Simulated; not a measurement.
Computed with an electronic-structure code, DFT, PBE, PAW with the program's default frozen-core files, scalar-relativistic.

Fixed geometries (conventional cell, sites, source; prototypes and MP cells may be hypothetical) and settings:

ZrSi: P6_3/mmc, a = 4.63 Å, b = 4.63 Å, c = 5.30 Å, α = 90.00°, β = 90.00°, γ = 120.00°; Zr 2d (0.333 0.667 0.750), Si 2c (0.333 0.667 0.250); wurtzite type, relaxed by us; 10×10×5 k mesh, smearing 0.08 eV, no spin
ZrCu5: F-43m, a = 6.87 Å, b = 6.87 Å, c = 6.87 Å, α = 90.00°, β = 90.00°, γ = 90.00°; Zr 4a (0.000 0.000 0.000), Cu 4c (0.250 0.250 0.250), Cu 16e (0.125 0.375 0.875); COD 1524372, reported, may be off; 7×7×7 k mesh, smearing 0.05 eV, no spin
ZrO2: Fm-3m, a = 5.07 Å, b = 5.07 Å, c = 5.07 Å, α = 90.00°, β = 90.00°, γ = 90.00°; Zr 4a (0.000 0.000 0.000), O 8c (0.250 0.750 0.750); COD 9009051, reported, may be off; 9×9×9 k mesh, smearing 0.03 eV, no spin
ZrS2: Fm-3m, a = 6.26 Å, b = 6.26 Å, c = 6.26 Å, α = 90.00°, β = 90.00°, γ = 90.00°; Zr 4a (0.000 0.000 0.000), S 8c (0.250 0.750 0.750); fluorite type, relaxed by us; 12×12×12 k mesh, smearing 0.05 eV, no spin
ZrSe2: Fm-3m, a = 6.60 Å, b = 6.60 Å, c = 6.60 Å, α = 90.00°, β = 90.00°, γ = 90.00°; Zr 4a (0.000 0.000 0.000), Se 8c (0.250 0.750 0.750); fluorite type, relaxed by us; 10×10×10 k mesh, smearing 0.05 eV, no spin

Semilocal functionals give too small gaps and can close them; gaps under 0.4 eV may also close off the mesh.

Q: Order by the Bader charge on Zr, lowest value first.
A. ZrO2 (Fm-3m)
B. ZrCu5 (F-43m)
C. ZrSe2 (Fm-3m)
D. ZrS2 (Fm-3m)
E. ZrSi (P6_3/mmc)

A: E (+1.40 e), B (+1.53 e), C (+1.90 e), D (+2.11 e), A (+2.63 e).

Run times: 5 timed runs behind this (inputs of 3 to 6 atoms) needed 13 to 42 s of wall time each (median 25 s), on 1 to 2 threads of Arm Neoverse V2 (where recorded). Launch command of the longest: `dft run input.yaml --threads 1 --pin off --max-ram 3072MiB --backend cpu --events-out ev --progress --plain --runs-dir out`. Some hosts were shared, and the program was a development build.
